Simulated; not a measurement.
**MnRh: single point with PBE**

MnRh:

```xyz
2
Lattice="2.7789 0.0000 0.0000 0.0000 2.7789 0.0000 0.0000 0.0000 3.5600" Properties=species:S:1:pos:R:3 pbc="T T T"
Rh    1.3895    1.3895    1.7800
Mn    0.0000    0.0000    0.0000
```

```yaml
Program: an electronic-structure code
Task: single point
Functional: PBE
Potentials_or_basis: built-in PAW
Cutoff: "420 eV (not typed: the program's choice for these potentials)"
k_mesh: 10 × 10 × 8
Occupations: gaussian, width 0.027 eV
Spin: collinear spin, ferromagnetic start
Starting_moments: "[0.6, 4.0] μB"
```

The pressure is 0.0 GPa and the band gap on the k mesh is none (metal or under the smearing width). The net moment is 3.34 μB per cell and the absolute moment is 3.51 μB per cell. The site moments are Rh +0.07; Mn +3.20 μB.

Stress tensor (GPa, compression positive):
```
 2.14  0.00  0.00
 0.00  2.14  0.00
 0.00  0.00 -4.20
```

Levels at points of the mesh, in eV from the Fermi level:
Spin up:
| k point | band 16 | band 17 | band 18 | band 19 | band 20 | band 21 |
| --- | --- | --- | --- | --- | --- | --- |
| (0.00, 0.00, 0.00) | -0.90 | 0.22 | 0.50 | 0.50 | 4.05 | 11.58 |
| (0.00, 0.00, -0.50) | -1.41 | -1.41 | -1.15 | -1.10 | -0.26 | 15.83 |
| (0.00, -0.50, 0.00) | -1.73 | -1.38 | -0.88 | 0.75 | 2.46 | 12.08 |
| (0.00, -0.50, -0.50) | -0.08 | 0.24 | 0.26 | 0.41 | 0.42 | 7.04 |
| (-0.50, -0.50, 0.00) | 0.62 | 0.62 | 0.79 | 1.86 | 1.86 | 9.27 |
| (-0.50, -0.50, -0.50) | -0.75 | -0.69 | 0.80 | 8.12 | 8.12 | 8.53 |
Spin down:
```csv
k point,band 11,band 12,band 13,band 14,band 15,band 16,band 17,band 18
"(0.00, 0.00, 0.00)",-4.56,-1.82,-1.82,-0.49,0.35,1.66,2.35,2.42
"(0.00, 0.00, -0.50)",-4.05,-1.42,-1.42,-0.92,-0.55,-0.25,1.10,1.10
"(0.00, -0.50, 0.00)",-3.28,-2.75,-1.72,-0.92,-0.37,-0.07,1.01,1.44
"(0.00, -0.50, -0.50)",-2.30,-1.95,-1.53,0.32,0.62,0.70,1.21,2.34
"(-0.50, -0.50, 0.00)",-4.04,-4.04,0.93,1.66,2.29,2.29,2.58,2.58
"(-0.50, -0.50, -0.50)",-3.71,-1.53,-0.81,-0.81,-0.57,0.94,2.00,2.92
```

It took 6.5 s on 2 threads of Arm Neoverse V1, with other jobs on the host, peak memory 0.4 GiB.
